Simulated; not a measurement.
## AlHO₂: gradients before and after relaxing the atoms

Start: a structure deposited in the COD.

Space group Pnma (No. 62); a = 9.4253, b = 2.8452, c = 4.4007 Å.

```csv
site,Wyckoff,site symmetry,x,y,z
Al,4c,.m.,0.8554,0.7500,0.0448
H,4c,.m.,0.0876,0.7500,0.4095
O9,4c,.m.,0.1988,0.7500,0.7123
O13,4c,.m.,0.0535,0.7500,0.1970
```

One atom of each set is listed.

All values are calculated (DFT, PBE, plane waves and PAW, scalar-relativistic, 420 eV cutoff, Γ-centred 3×8×5 k-points, Fermi–Dirac smearing 0.02 eV), not measured.

The largest force at the start is 0.56 eV/Å. Relaxing the ions at fixed cell moves them by 0.054 Å at most (atom 9, O) and 0.040 Å rms.

```csv
site,moved (Å),first shell before,first shell after,V_zz before (10²¹ V/m²),η before
Al,0.029,6 O at 1.85–1.98 Å,6 O at 1.86–1.98 Å,0.87,0.65
H,0.049,1 O at 0.99 Å,1 O at 1.01 Å,3.07,0.02
O9,0.054,3 Al at 1.85–1.86 Å; also 1 H at 1.70 Å,3 Al at 1.86–1.87 Å; also 1 H at 1.60 Å,-3.18,0.40
O13,0.017,"1 H at 0.99 Å, 3 Al at 1.97–1.98 Å","1 H at 1.01 Å, 3 Al at 1.97–1.98 Å",8.45,0.10
```

(1) How do the gradients change?

## Answers

(1) 

```csv
site,V_zz after,η after,change of V_zz
Al,0.73,0.71,-0.14
H,2.36,0.02,-0.71
O9,-2.89,0.53,+0.29
O13,7.83,0.13,-0.62
```

The largest change of V_zz is on H, from 3.07 to 2.36. In per cent, |V_zz| changes by -16 on Al, -23 on H, -9 to -7 on O (all sites that start above 0.5). The bond to hydrogen gets longer (H–O from 0.99 to 1.01 Å), and the gradient at hydrogen falls steeply with it.

Before: At this cell the PBE pressure is 7 GPa, so with PBE the cell would grow if it were relaxed.
After: At this cell the principal stresses reach 5 GPa in size with PBE, which can matter for small gradients.

Of two timed runs behind this (inputs of 16 atoms), the shorter needed 13 s of wall time and the longer 48 s, on one thread of Arm Neoverse V2. Launch command: `dft run input.yaml --threads 1 --pin off --max-ram 2560MiB --backend cpu --events-out ev --progress --plain --runs-dir out`. The hosts were shared, so the times are rough. The program was a development build.
